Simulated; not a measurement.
MgSe:

```xyz
2
Lattice="0.0000 2.9689 2.9689 2.9689 0.0000 2.9689 2.9689 2.9689 0.0000" Properties=species:S:1:pos:R:3 pbc="T T T"
Se    4.4534    4.4534    4.4534
Mg    0.0000    0.0000    0.0000
```

The cell comes from a database or a generator and needn't be the stable form of this composition.

| Property | Result |
| --- | --- |
| Program | unnamed code |
| Task | single point |
| Functional | PBE |
| Potentials or basis | all-electron LAPW, scalar-relativistic |
| Cutoff | 226 eV (chosen from the basis error) |
| Basis error allowed | 0.001 eV/atom |
| k mesh | 8 × 8 × 8 |
| Occupations | fermi-dirac, width 0.05 eV |
| Spin | no spin polarisation |

On this cell: pressure 1.4 GPa; largest force zero by symmetry; band gap on the k mesh 2.66 eV, direct.

The same run follows on a disturbed copy (atoms moved at random, drawn with an rms of 0.05 Å):

```
CELL_PARAMETERS angstrom
0.00000 2.96893 2.96893
2.96893 0.00000 2.96893
2.96893 2.96893 0.00000
ATOMIC_POSITIONS crystal
Se 0.74436 0.75134 0.75082
Mg 0.99579 0.00543 0.00750
```

Problem. What changes?

Solution. The energy moves by +2.3 meV/atom; pressure 1.4 GPa; largest force 0.206 eV/Å; band gap on the k mesh 2.60 eV, direct.

Forces on the atoms (eV/Å):
```
Se   0.157  0.114  0.071
Mg  -0.157 -0.114 -0.071
```

Stress tensor (GPa, compression positive):
```
 1.40 -0.27 -0.42
-0.27  1.42 -0.57
-0.42 -0.57  1.42
```

Cost: of two timed runs behind this (PBE single point; inputs of 2 atoms), the shorter needed 3 s of wall time and the longer 21 s, on one thread of AMD EPYC 9R45 (Zen 5). Launch command: `dft run input.yaml --threads 1 --pin off --max-ram 3072MiB --backend cpu --events-out ev --progress --plain --runs-dir out`. The hosts were shared, so the times are rough. The program was a development build.
